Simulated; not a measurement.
Pb: relaxation of cell and atoms with RPBE+D3(BJ)

The system is Pb.

```
CELL_PARAMETERS angstrom
0.00000 2.47502 2.47502
2.47502 0.00000 2.47502
2.47502 2.47502 0.00000
ATOMIC_POSITIONS crystal
Pb 0.00000 0.00000 0.00000
```

```
Program             : unnamed code
Task                : relaxation of cell and atoms
Functional          : RPBE
Dispersion          : D3(BJ)
Potentials or basis : all-electron LAPW, scalar-relativistic
Basis error allowed : 0.001 eV/atom
k mesh              : 9 × 9 × 9
Occupations         : fermi-dirac, width 0.05 eV
Spin                : no spin polarisation
```

- Relaxed volume: 22.91 Å³/atom
- Relaxed cell: a = 3.188 Å, b = 3.188 Å, c = 3.188 Å, α = 60.00°, β = 60.00°, γ = 60.00°
- Space group after relaxing (to 0.05 Å): Fm-3m (No. 225)
- Energy gained by relaxing: 517.4 meV/atom
- Ionic steps: 6
- Pressure after relaxing: 0.0 GPa

The path:
| step | energy change (eV) | largest force (eV/Å) | volume (Å³) |
| --- | --- | --- | --- |
| 1 | 0.0000 | 0.0000 | 30.32 |
| 2 | -0.3922 | 0.0000 | 26.02 |
| 3 | -0.5090 | 0.0000 | 22.22 |
| 4 | -0.5167 | 0.0000 | 23.11 |
| 5 | -0.5174 | 0.0000 | 22.91 |
| 6 | -0.5174 | 0.0000 | 22.91 |

Final structure:
```
CELL_PARAMETERS angstrom
0.00000 2.25412 2.25412
2.25412 0.00000 2.25412
2.25412 2.25412 0.00000
ATOMIC_POSITIONS crystal
Pb 0.00000 0.00000 0.00000
```

Wall time 15 s on 1 thread of Arm Neoverse V1 (shared host), peak memory 0.25 GiB.

The cell as given is a measured one (30.32 Å³/atom); RPBE+D3(BJ) puts the equilibrium volume -24.5 % from it, thermal expansion not counted.

Caveat: the volume moved by over 15 %; the volume moved by -24 % from the deposited cell, more than functionals usually miss. The run has no spin-orbit coupling, so splittings on Pb are missing.
